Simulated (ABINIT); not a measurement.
# YSb (Fm-3m) in ABINIT: notebook

Aim: see how the results for YSb move with the level of theory and the settings. Levels: AM05, PW91, LDA-PZ, HCTH407. Tasks: equation of state, band structure.

Program: ABINIT 10.8.3 (patched build). These are calculated values, not measurements. Logs are shortened: lines on timing, memory, paths and dates and some standing lists are left out, and cuts for length are marked. The log counts tension as positive stress, the text compression.

### Step 1. The crystal as given

It takes space group Fm-3m (No. 225, cubic). Conventional cell: a = 6.190 Å, b = 6.190 Å, c = 6.190 Å, α = 90.00°, β = 90.00°, γ = 90.00°. Around Sb (site symmetry m-3m) lie 6 Y at 3.10 Å. Y (site symmetry m-3m) is surrounded by 6 Sb at 3.10 Å.

### Step 2. Equation of state, AM05

The input, run.abi:

```
# Datasets: one volume each
ndtset 7
getwfk -1
scalecart1 3*0.9795861087
scalecart2 3*0.9864848297
scalecart3 3*0.9932883884
scalecart4 3*1.0000000000
scalecart5 3*1.0066227096
scalecart6 3*1.0131594038
scalecart7 3*1.0196128224

# Pseudopotentials
pp_dirpath "./"
pseudos "Sb.GGA_PBE-JTH.xml, Y.GGA_PBE-JTH.xml"

# Structure
acell 4.3769909755 4.3769909755 4.3769909755 Angstrom
rprim
     0.0000000000     0.7071067812     0.7071067812
     0.7071067812     0.0000000000     0.7071067812
     0.7071067812     0.7071067812     0.0000000000
ntypat 2
znucl 51 39
natom 2
typat 1 2
xred
     0.0000000000     0.0000000000     0.0000000000
     0.5000000000     0.5000000000     0.5000000000

# Plane-wave basis
ecut 15.0
pawecutdg 30.0

# k points
kptopt 1
ngkpt 8 8 8
nshiftk 1
shiftk 0.0 0.0 0.0

# Exchange and correlation
ixc -120135

# Bands and occupations
nband 17
occopt 3
tsmear 0.00183747

# SCF cycle
nstep 100
tolvrs 1.0e-9

# Output
iomode 3
prtwf 1
prtden 0
prteig 0
prtebands 0
enunit 1
```

Potentials or basis: JTH PAW PBE v2.0.

The run is started by

```sh
$ abinit run.abi > log 2>&1
```

run.abo:

```text
.Version 10.8.3 of ABINIT
 DATASET    1 : space group Fm -3 m (#225); Bravais cF (face-center cubic)
================================================================================
 Values of the parameters that define the memory need for DATASET  1.
     intxc =       0    ionmov =       0      iscf =      17    lmnmax =      18
     lnmax =       6     mgfft =      30  mpssoang =       3    mqgrid =    3001
     natom =       2  nloc_mem =       2    nspden =       1   nspinor =       1
    nsppol =       1      nsym =      48    n1xccc =       1    ntypat =       2
    occopt =       3   xclevel =       2
       mpw =        1052          nfft =       27000          nkpt =          29
 PAW method is used; the additional fine FFT grid is defined by:
   mgfftf=        40    nfftf =     64000
================================================================================
================================================================================
[... 71 lines left out ...]
 DATASET    7 : space group Fm -3 m (#225); Bravais cF (face-center cubic)
================================================================================
 Values of the parameters that define the memory need for DATASET  7.
     intxc =       0    ionmov =       0      iscf =      17    lmnmax =      18
     lnmax =       6     mgfft =      30  mpssoang =       3    mqgrid =    3001
     natom =       2  nloc_mem =       2    nspden =       1   nspinor =       1
    nsppol =       1      nsym =      48    n1xccc =       1    ntypat =       2
    occopt =       3   xclevel =       2
       mpw =        1203          nfft =       27000          nkpt =          29
 PAW method is used; the additional fine FFT grid is defined by:
   mgfftf=        45    nfftf =     91125
================================================================================
================================================================================

--------------------------------------------------------------------------------
------------- Echo of variables that govern the present computation ------------
--------------------------------------------------------------------------------
 -outvars: echo values of preprocessed input variables --------
            acell      8.2713141993E+00  8.2713141993E+00  8.2713141993E+00 Bohr
              amu      1.21753000E+02  8.89058500E+01
             ecut      1.50000000E+01 Hartree
           enunit           1
           getwfk          -1
              ixc     -120135
           jdtset        1    2    3    4    5    6    7
         kptrlatt        8    0    0      0    8    0      0    0    8
          kptrlen1     6.48197159E+01
          kptrlen2     6.52762078E+01
          kptrlen3     6.57264028E+01
          kptrlen4     6.61705136E+01
          kptrlen5     6.66087417E+01
          kptrlen6     6.70412781E+01
          kptrlen7     6.74683041E+01
            natom           2
            nband          17
           ndtset           7
            ngfft          30      30      30
          ngfftdg1         40      40      40
          ngfftdg2         45      45      45
          ngfftdg3         45      45      45
          ngfftdg4         45      45      45
          ngfftdg5         45      45      45
          ngfftdg6         45      45      45
          ngfftdg7         45      45      45
             nkpt          29
            nstep         100
             nsym          48
           ntypat           2
           occopt           3
        pawecutdg      3.00000000E+01 Hartree
         pawxcdev           0
           prtden           0
        prtebands           0
           prteig           0
            rprim1     0.0000000000E+00  6.9267198023E-01  6.9267198023E-01
                       6.9267198023E-01  0.0000000000E+00  6.9267198023E-01
                       6.9267198023E-01  6.9267198023E-01  0.0000000000E+00
            rprim2     0.0000000000E+00  6.9755011263E-01  6.9755011263E-01
                       6.9755011263E-01  0.0000000000E+00  6.9755011263E-01
                       6.9755011263E-01  6.9755011263E-01  0.0000000000E+00
            rprim3     0.0000000000E+00  7.0236095512E-01  7.0236095512E-01
                       7.0236095512E-01  0.0000000000E+00  7.0236095512E-01
                       7.0236095512E-01  7.0236095512E-01  0.0000000000E+00
            rprim4     0.0000000000E+00  7.0710678120E-01  7.0710678120E-01
                       7.0710678120E-01  0.0000000000E+00  7.0710678120E-01
                       7.0710678120E-01  7.0710678120E-01  0.0000000000E+00
            rprim5     0.0000000000E+00  7.1178974407E-01  7.1178974407E-01
                       7.1178974407E-01  0.0000000000E+00  7.1178974407E-01
                       7.1178974407E-01  7.1178974407E-01  0.0000000000E+00
            rprim6     0.0000000000E+00  7.1641188486E-01  7.1641188486E-01
                       7.1641188486E-01  0.0000000000E+00  7.1641188486E-01
                       7.1641188486E-01  7.1641188486E-01  0.0000000000E+00
            rprim7     0.0000000000E+00  7.2097514092E-01  7.2097514092E-01
                       7.2097514092E-01  0.0000000000E+00  7.2097514092E-01
                       7.2097514092E-01  7.2097514092E-01  0.0000000000E+00
          spgroup         225
           tolvrs      1.00000000E-09
           tsmear      1.83747000E-03 Hartree
            typat      1  2
           useylm           1
           xangst1     0.0000000000E+00  0.0000000000E+00  0.0000000000E+00
                       3.0318190065E+00  3.0318190065E+00  3.0318190065E+00
           xangst2     0.0000000000E+00  0.0000000000E+00  0.0000000000E+00
                       3.0531705479E+00  3.0531705479E+00  3.0531705479E+00
           xangst3     0.0000000000E+00  0.0000000000E+00  0.0000000000E+00
                       3.0742275621E+00  3.0742275621E+00  3.0742275621E+00
           xangst4     0.0000000000E+00  0.0000000000E+00  0.0000000000E+00
                       3.0950000000E+00  3.0950000000E+00  3.0950000000E+00
           xangst5     0.0000000000E+00  0.0000000000E+00  0.0000000000E+00
                       3.1154972862E+00  3.1154972862E+00  3.1154972862E+00
           xangst6     0.0000000000E+00  0.0000000000E+00  0.0000000000E+00
                       3.1357283548E+00  3.1357283548E+00  3.1357283548E+00
           xangst7     0.0000000000E+00  0.0000000000E+00  0.0000000000E+00
                       3.1557016854E+00  3.1557016854E+00  3.1557016854E+00
            xcart1     0.0000000000E+00  0.0000000000E+00  0.0000000000E+00
                       5.7293075855E+00  5.7293075855E+00  5.7293075855E+00
            xcart2     0.0000000000E+00  0.0000000000E+00  0.0000000000E+00
                       5.7696561513E+00  5.7696561513E+00  5.7696561513E+00
            xcart3     0.0000000000E+00  0.0000000000E+00  0.0000000000E+00
                       5.8094481411E+00  5.8094481411E+00  5.8094481411E+00
            xcart4     0.0000000000E+00  0.0000000000E+00  0.0000000000E+00
                       5.8487023597E+00  5.8487023597E+00  5.8487023597E+00
            xcart5     0.0000000000E+00  0.0000000000E+00  0.0000000000E+00
                       5.8874366170E+00  5.8874366170E+00  5.8874366170E+00
            xcart6     0.0000000000E+00  0.0000000000E+00  0.0000000000E+00
                       5.9256677958E+00  5.9256677958E+00  5.9256677958E+00
            xcart7     0.0000000000E+00  0.0000000000E+00  0.0000000000E+00
                       5.9634119204E+00  5.9634119204E+00  5.9634119204E+00
             xred      0.0000000000E+00  0.0000000000E+00  0.0000000000E+00
                       5.0000000000E-01  5.0000000000E-01  5.0000000000E-01
            znucl       51.00000   39.00000

================================================================================

 chkinp: Checking input parameters for consistency, jdtset=   1.

 chkinp: Checking input parameters for consistency, jdtset=   2.
[... 36 lines left out ...]
 getcut: wavevector=  0.0000  0.0000  0.0000  ngfft=  40  40  40
         ecut(hartree)=     30.000   => boxcut(ratio)=   2.00224

--- Pseudopotential description ------------------------------------------------
- pspini: atom type   1  psp file is ./Sb.GGA_PBE-JTH.xml
 Pseudopotential format is: paw10
 basis_size (lnmax)=  6 (lmn_size= 18), orbitals=   0   0   1   1   2   2
 Spheres core radius: rc_sph= 2.40089151
 Shapefunction is BESSEL type: shapef(r,l)=aa(1,l)*jl(q(1,l)*r)+aa(2,l)*jl(q(2,l)*r)
 Radius for shape functions =  2.00542650
 Compensation charge density is not taken into account in XC energy/potential

- pspini: atom type   2  psp file is ./Y.GGA_PBE-JTH.xml
 Pseudopotential format is: paw10
 basis_size (lnmax)=  6 (lmn_size= 18), orbitals=   0   0   1   1   2   2
 Spheres core radius: rc_sph= 2.22006614
 Shapefunction is BESSEL type: shapef(r,l)=aa(1,l)*jl(q(1,l)*r)+aa(2,l)*jl(q(2,l)*r)
 Radius for shape functions =  1.86063522
 Compensation charge density is not taken into account in XC energy/potential

   1.05735401E+03                                ecore*ucvol(ha*bohr**3)
--------------------------------------------------------------------------------

[... 1202 lines left out ...]
-Cartesian components of stress tensor (GPa)         [Pressure= -5.0618E+00 GPa]
- sigma(1 1)=  5.06181498E+00  sigma(3 2)=  0.00000000E+00
- sigma(2 2)=  5.06181498E+00  sigma(3 1)=  0.00000000E+00
- sigma(3 3)=  5.06181498E+00  sigma(2 1)=  0.00000000E+00

== END DATASET(S) ==============================================================
================================================================================

 -outvars: echo values of variables after computation  --------
            acell      8.2713141993E+00  8.2713141993E+00  8.2713141993E+00 Bohr
           etotal1    -1.2137284973E+02
           etotal2    -1.2137317629E+02
           etotal3    -1.2137312493E+02
           etotal4    -1.2137273471E+02
           etotal5    -1.2137203836E+02
           etotal6    -1.2137106794E+02
           etotal7    -1.2136984247E+02
            fcart1    -0.0000000000E+00 -0.0000000000E+00 -0.0000000000E+00
                      -0.0000000000E+00 -0.0000000000E+00 -0.0000000000E+00
            fcart2    -0.0000000000E+00 -0.0000000000E+00 -0.0000000000E+00
                      -0.0000000000E+00 -0.0000000000E+00 -0.0000000000E+00
            fcart3    -0.0000000000E+00 -0.0000000000E+00 -0.0000000000E+00
                      -0.0000000000E+00 -0.0000000000E+00 -0.0000000000E+00
            fcart4    -0.0000000000E+00 -0.0000000000E+00 -0.0000000000E+00
                      -0.0000000000E+00 -0.0000000000E+00 -0.0000000000E+00
            fcart5    -0.0000000000E+00 -0.0000000000E+00 -0.0000000000E+00
                      -0.0000000000E+00 -0.0000000000E+00 -0.0000000000E+00
[... 38 lines left out ...]
                       0.0000000000E+00  0.0000000000E+00  0.0000000000E+00
           xangst1     0.0000000000E+00  0.0000000000E+00  0.0000000000E+00
                       3.0318190065E+00  3.0318190065E+00  3.0318190065E+00
           xangst2     0.0000000000E+00  0.0000000000E+00  0.0000000000E+00
                       3.0531705479E+00  3.0531705479E+00  3.0531705479E+00
           xangst3     0.0000000000E+00  0.0000000000E+00  0.0000000000E+00
                       3.0742275621E+00  3.0742275621E+00  3.0742275621E+00
           xangst4     0.0000000000E+00  0.0000000000E+00  0.0000000000E+00
                       3.0950000000E+00  3.0950000000E+00  3.0950000000E+00
           xangst5     0.0000000000E+00  0.0000000000E+00  0.0000000000E+00
                       3.1154972862E+00  3.1154972862E+00  3.1154972862E+00
           xangst6     0.0000000000E+00  0.0000000000E+00  0.0000000000E+00
                       3.1357283548E+00  3.1357283548E+00  3.1357283548E+00
           xangst7     0.0000000000E+00  0.0000000000E+00  0.0000000000E+00
                       3.1557016854E+00  3.1557016854E+00  3.1557016854E+00
             xred      0.0000000000E+00  0.0000000000E+00  0.0000000000E+00
                       5.0000000000E-01  5.0000000000E-01  5.0000000000E-01
 Calculation completed.
```

Run time: 1.9 min. Hardware: 1 thread of Arm Neoverse V2, shared host; peak memory 0.15 GiB.

Results:

```
Equilibrium volume                      : 28.67 Å³/atom
Bulk modulus                            : 64 GPa
Pressure derivative of the bulk modulus : 3.9
```

Energy against volume, from the lowest point:
```csv
volume (Å³/atom),energy (meV/atom)
27.868,4.44
28.461,0.00
29.054,0.70
29.647,6.01
30.240,15.48
30.833,28.69
31.426,45.36
```

Caveat: the cutoff is too short for stress, so the log's stress isn't used; pressures at fixed basis lie under the slope of the energies; the PAW data sets were made with another functional, which shifts forces and pressure a little.

[end of part 1 of 2]
